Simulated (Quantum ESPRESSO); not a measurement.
# Si (I4/mmm) in Quantum ESPRESSO: reference runs, part 2 of 2

Quantum ESPRESSO 7.5. The steps go on from the part before.

### Step 4. Single point, PBE, 13.14 Å³/atom

Input file pw.in:

```
&CONTROL
  calculation = 'scf'
  prefix = 'pwscf'
  outdir = './tmp'
  pseudo_dir = './pseudo'
  tprnfor = .true.
  tstress = .true.
  disk_io = 'nowf'
/
&SYSTEM
  ibrav = 0
  nat = 1
  ntyp = 1
  ecutwfc = 55
  ecutrho = 440
  nbnd = 7
  occupations = 'smearing'
  smearing = 'fd'
  degauss = 0.00367493
/
&ELECTRONS
  conv_thr = 2d-10
  electron_maxstep = 120
  mixing_beta = 0.5
/
ATOMIC_SPECIES
Si    28.0850 Si.pbe-n-rrkjus_psl.1.0.0.UPF
CELL_PARAMETERS angstrom
  -1.5937032655    1.5937032655    1.2933767800
   1.5937032655   -1.5937032655    1.2933767800
   1.5937032655    1.5937032655   -1.2933767800
ATOMIC_POSITIONS crystal
Si     0.0000000000    0.0000000000    0.0000000000
K_POINTS automatic
13 13 13 0 0 0
```

Potentials or basis: SSSP 1.3 efficiency PBE.

Launch:

```bash
> OMP_NUM_THREADS=1 pw.x -in pw.in > pw.out
```

pw.out:

```text
This program is part of the open-source Quantum ESPRESSO suite
     for quantum simulation of materials; please cite
         "P. Giannozzi et al., J. Phys.:Condens. Matter 21 395502 (2009);
         "P. Giannozzi et al., J. Phys.:Condens. Matter 29 465901 (2017);
         "P. Giannozzi et al., J. Chem. Phys. 152 154105 (2020);
     in publications or presentations arising from this work. More details at

     Message from routine setup:
     using ibrav=0 with symmetry is DISCOURAGED, use correct ibrav instead

     G-vector sticks info
     --------------------
     sticks:   dense  smooth     PW     G-vecs:    dense   smooth      PW
     Sum         737     367    121                13849     4919     987

     Using Slab Decomposition

     bravais-lattice index     =            0
     lattice parameter (alat)  =       4.9106  a.u.
     unit-cell volume          =      88.6741 (a.u.)^3
     number of atoms/cell      =            1
     number of atomic types    =            1
     number of electrons       =         4.00
     number of Kohn-Sham states=            7
     kinetic-energy cutoff     =      55.0000  Ry
     charge density cutoff     =     440.0000  Ry
     scf convergence threshold =      2.0E-10
     mixing beta               =       0.5000
     number of iterations used =            8  plain     mixing
     Exchange-correlation= PBE
                           (   1   4   3   4   0   0   0)

     celldm(1)=   4.910599  celldm(2)=   0.000000  celldm(3)=   0.000000
     celldm(4)=   0.000000  celldm(5)=   0.000000  celldm(6)=   0.000000

     crystal axes: (cart. coord. in units of alat)
               a(1) = (  -0.613298   0.613298   0.497725 )
               a(2) = (   0.613298  -0.613298   0.497725 )
[... 29 lines left out ...]

     number of k points=   196  Fermi-Dirac smearing, width (Ry)=  0.0037

     Number of k-points >= 100: set verbosity='high' to print them.

     Dense  grid:    13849 G-vectors     FFT dimensions: (  36,  36,  36)

     Smooth grid:     4919 G-vectors     FFT dimensions: (  24,  24,  24)

     Initial potential from superposition of free atoms

     starting charge       3.9994, renormalised to       4.0000
     Starting wfcs are    4 randomized atomic wfcs +    3 random wfcs

     Self-consistent Calculation

     iteration #  1     ecut=    55.00 Ry     beta= 0.50
     Davidson diagonalization with overlap
     ethr =  1.00E-02,  avg # of iterations =  6.1

     Threshold (ethr) on eigenvalues was too large:
     Diagonalizing with lowered threshold

     Davidson diagonalization with overlap
     ethr =  1.14E-04,  avg # of iterations =  3.6

     total energy              =     -11.38100587 Ry
     estimated scf accuracy    <       0.00428361 Ry
[... 29 lines left out ...]
     iteration #  6     ecut=    55.00 Ry     beta= 0.50
     Davidson diagonalization with overlap
     ethr =  1.43E-11,  avg # of iterations =  1.9

     End of self-consistent calculation

     Number of k-points >= 100: set verbosity='high' to print the bands.

     the Fermi energy is    12.0037 ev

!    total energy              =     -11.38086506 Ry
     estimated scf accuracy    <          5.3E-11 Ry
     smearing contrib. (-TS)   =      -0.00034775 Ry
     internal energy E=F+TS    =     -11.38051731 Ry

     The total energy is F=E-TS. E is the sum of the following terms:
     one-electron contribution =       5.19116721 Ry
     hartree contribution      =       0.02743987 Ry
     xc contribution           =      -6.25462615 Ry
     ewald contribution        =     -10.34449824 Ry

     convergence has been achieved in   6 iterations

     Forces acting on atoms (cartesian axes, Ry/au):

     atom    1 type  1   force =     0.00000000    0.00000000    0.00000000

     Total force =     0.000000     Total SCF correction =     0.000000

     Computing stress (Cartesian axis) and pressure

          total   stress  (Ry/bohr**3)                   (kbar)     P=      109.87
   0.00079948   0.00000000  -0.00000000          117.61        0.00       -0.00
   0.00000000   0.00079948  -0.00000000            0.00      117.61       -0.00
   0.00000000   0.00000000   0.00064171            0.00        0.00       94.40

=------------------------------------------------------------------------------=
   JOB DONE.
=------------------------------------------------------------------------------=
```

What came out:

```
Free energy            : -154.8446 eV
Pressure               : 11.0 GPa
Band gap on the k mesh : none (metal or under the smearing width)
```

### Step 5. Single point, PBE, 13.42 Å³/atom

pw.in: that of step 4 with these lines changed.

```diff
@@ -28,5 +28,5 @@
 CELL_PARAMETERS angstrom
-  -1.5937032655    1.5937032655    1.2933767800
-   1.5937032655   -1.5937032655    1.2933767800
-   1.5937032655    1.5937032655   -1.2933767800
+  -1.6049268977    1.6049268977    1.3024853673
+   1.6049268977   -1.6049268977    1.3024853673
+   1.6049268977    1.6049268977   -1.3024853673
 ATOMIC_POSITIONS crystal
```

Launch:

```bash
> OMP_NUM_THREADS=1 pw.x -in pw.in > pw.out
```

Results (log left out):

```yaml
Free_energy: -154.8613 eV
Pressure: 8.2 GPa
Band_gap_on_the_k_mesh: none (metal or under the smearing width)
```

### Step 6. Single point, PBE, 13.70 Å³/atom

pw.in: that of step 5 with these lines changed.

```diff
@@ -28,5 +28,5 @@
 CELL_PARAMETERS angstrom
-  -1.6049268977    1.6049268977    1.3024853673
-   1.6049268977   -1.6049268977    1.3024853673
-   1.6049268977    1.6049268977   -1.3024853673
+  -1.6159957088    1.6159957088    1.3114683088
+   1.6159957088   -1.6159957088    1.3114683088
+   1.6159957088    1.6159957088   -1.3114683088
 ATOMIC_POSITIONS crystal
```

Potentials or basis: SSSP 1.3 efficiency PBE.

Launch:

```bash
> OMP_NUM_THREADS=1 pw.x -in pw.in > pw.out
```

The run converged. Its results:

```
Free energy            : -154.8735 eV
Pressure               : 5.8 GPa
Band gap on the k mesh : none (metal or under the smearing width)
```

### Step 7. Single point, PBE, 13.98 Å³/atom

pw.in: that of step 6 with these lines changed.

```diff
@@ -28,5 +28,5 @@
 CELL_PARAMETERS angstrom
-  -1.6159957088    1.6159957088    1.3114683088
-   1.6159957088   -1.6159957088    1.3114683088
-   1.6159957088    1.6159957088   -1.3114683088
+  -1.6269149300    1.6269149300    1.3203298500
+   1.6269149300   -1.6269149300    1.3203298500
+   1.6269149300    1.6269149300   -1.3203298500
 ATOMIC_POSITIONS crystal
```

Launch:

```bash
> OMP_NUM_THREADS=1 pw.x -in pw.in > pw.out
```

It converged, with:

| Item | Value |
| --- | --- |
| Free energy | -154.8816 eV |
| Pressure | 3.5 GPa |
| Band gap on the k mesh | none (metal or under the smearing width) |

### Step 8. Single point, PBE, 14.26 Å³/atom

pw.in: that of step 7 with these lines changed.

```diff
@@ -28,5 +28,5 @@
 CELL_PARAMETERS angstrom
-  -1.6269149300    1.6269149300    1.3203298500
-   1.6269149300   -1.6269149300    1.3203298500
-   1.6269149300    1.6269149300   -1.3203298500
+  -1.6376895151    1.6376895151    1.3290740111
+   1.6376895151   -1.6376895151    1.3290740111
+   1.6376895151    1.6376895151   -1.3290740111
 ATOMIC_POSITIONS crystal
```

Launch:

```bash
> OMP_NUM_THREADS=1 pw.x -in pw.in > pw.out
```

Results (log left out):

```yaml
Free_energy: -154.8859 eV
Pressure: 1.5 GPa
Band_gap_on_the_k_mesh: none (metal or under the smearing width)
```

### Step 9. Single point, PBE, 14.54 Å³/atom

pw.in: that of step 8 with these lines changed.

```diff
@@ -28,5 +28,5 @@
 CELL_PARAMETERS angstrom
-  -1.6376895151    1.6376895151    1.3290740111
-   1.6376895151   -1.6376895151    1.3290740111
-   1.6376895151    1.6376895151   -1.3290740111
+  -1.6483241605    1.6483241605    1.3377046037
+   1.6483241605   -1.6483241605    1.3377046037
+   1.6483241605    1.6483241605   -1.3377046037
 ATOMIC_POSITIONS crystal
```

Potentials or basis: SSSP 1.3 efficiency PBE.

Launch:

```bash
> OMP_NUM_THREADS=1 pw.x -in pw.in > pw.out
```

Results (log left out):

| Quantity | Value |
| --- | --- |
| Free energy | -154.8870 eV |
| Pressure | -0.2 GPa |
| Band gap on the k mesh | none (metal or under the smearing width) |

### Step 10. Single point, PBE, 14.82 Å³/atom

pw.in: that of step 9 with these lines changed.

```diff
@@ -28,5 +28,5 @@
 CELL_PARAMETERS angstrom
-  -1.6483241605    1.6483241605    1.3377046037
-   1.6483241605   -1.6483241605    1.3377046037
-   1.6483241605    1.6483241605   -1.3377046037
+  -1.6588233236    1.6588233236    1.3462252449
+   1.6588233236   -1.6588233236    1.3462252449
+   1.6588233236    1.6588233236   -1.3462252449
 ATOMIC_POSITIONS crystal
```

Launch:

```bash
> OMP_NUM_THREADS=1 pw.x -in pw.in > pw.out
```

Results (log left out):

```yaml
Free_energy: -154.8853 eV
Pressure: -1.7 GPa
Band_gap_on_the_k_mesh: none (metal or under the smearing width)
```

### Step 11. Equation of state, PBE

Potentials or basis: SSSP 1.3 efficiency PBE.

No new run: the results of the series are fitted here.

What came out:

```
Equilibrium volume                        : 14.50 Å³/atom
Bulk modulus at fixed shape and positions : 88 GPa
Pressure derivative of the bulk modulus   : 4.9 (rough: it moves with the points fitted)
```

Energy against volume, from the lowest point:
| volume (Å³/atom) | energy (meV/atom) |
| --- | --- |
| 13.140 | 42.45 |
| 13.420 | 25.73 |
| 13.699 | 13.54 |
| 13.979 | 5.44 |
| 14.258 | 1.09 |
| 14.538 | 0.00 |
| 14.818 | 1.71 |

Caveat: the cell was scaled at fixed shape and fractional positions, which overstates the stiffness of a crystal with free parameters, most of all of layers and chains.

### Step 12. Summary

```tsv
task	cell	gap on the mesh (eV)	pressure (GPa)
single point	as given	none	3.5
single point	cell strained at random at fixed volume	none	3.6
equation of state	as given	-	-
```

Alike in all rows: level PBE; potentials or basis SSSP 1.3 efficiency PBE; no spin polarisation; k mesh 13 × 13 × 13; cutoff (eV) 748; smearing fermi-dirac 0.05 eV.

Caveats: the cell was scaled at fixed shape and fractional positions, which overstates the stiffness of a crystal with free parameters, most of all of layers and chains (some runs).

Total energies depend on the potentials used, so only differences within one code and one set of settings carry meaning.
